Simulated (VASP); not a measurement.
Runs of VASP 6.6.1 on MnCrAs. The structure is tetragonal, space group P4/nmm (No. 129). The conventional cell has a = 3.578 Å, b = 3.578 Å, c = 6.126 Å, α = 90.00°, β = 90.00°, γ = 90.00°. As (site symmetry 4mm) is surrounded by 5 Cr at 2.41 to 2.56 Å and 4 Mn at 2.44 Å. Mn (site symmetry -4m2) has 4 As at 2.44 Å and 4 Mn at 2.53 Å and 4 Cr at 2.72 Å as nearest neighbours. Cr (site symmetry 4mm) is surrounded by 5 As at 2.41 to 2.56 Å and 4 Mn at 2.72 Å. The cell comes from a database or a generator and needn't be the stable form of this composition.

```tsv
task	potentials or basis	cell	k mesh	cutoff (eV)	smearing	gap on the mesh (eV)	pressure (GPa)	moment (μB)	relaxed volume (Å³/atom)	largest force (eV/Å)
single point	VASP PAW PBE potentials, release 64 (As, Mn_pv, Cr_pv)	as given	8 × 8 × 5	520	gaussian 0.015 eV	none	(b)	(d)	-	(a)
relaxation of cell and atoms	VASP PAW PBE potentials, release 64 (As, Mn_pv, Cr_pv)	relaxed	6 × 6 × 4	600	fermi-dirac 0.05 eV	none	0.0	8.23	13.52	0.01
band structure	VASP PAW PBE potentials, release 64 (As, Mn_pv, Cr_pv)	as given	8 × 8 × 5	520	fermi-dirac 0.05 eV	-	-	5.84	-	-
relaxation of cell and atoms	VASP PAW PBE potentials, release 64 (As, Mn, Cr)	relaxed	6 × 6 × 4	580	fermi-dirac 0.05 eV	none	0.0	8.40	13.54	-
band structure	VASP PAW PBE potentials, release 64 (As, Mn, Cr)	as given	8 × 8 × 5	500	fermi-dirac 0.05 eV	-	(c)	6.00	-	0.27
```

Alike in all rows: level PBE; spin collinear, ferromagnetic start.

Question: Fill in the values left out.

Answer: (a) 0.20; (b) 0.4; (c) 1.2; (d) 5.56.

Caveats: only a ferromagnetic start was run, and an antiferromagnetic order may lie lower in energy.

A k mesh can miss the band edges, and the runs leave out spin-orbit coupling on As.

A gap of «none» marks a metal or a gap under the smearing width.

The runs don't all hold the same shells in valence.

Wall times with 6 atoms in the input: PBE single point, 4.7 min; PBE band structure (2 runs), 6.2 to 11 min each; PBE cell relaxation (2 runs), 25 to 48 min each. They ran on one MPI rank of AMD EPYC 9R45 (Zen 5). Launch command: `mpirun -np 1 vasp_std > vasp.out`. The times give a sense of scale, and aren't a controlled comparison. The hosts were shared with other jobs, which can slow a run.
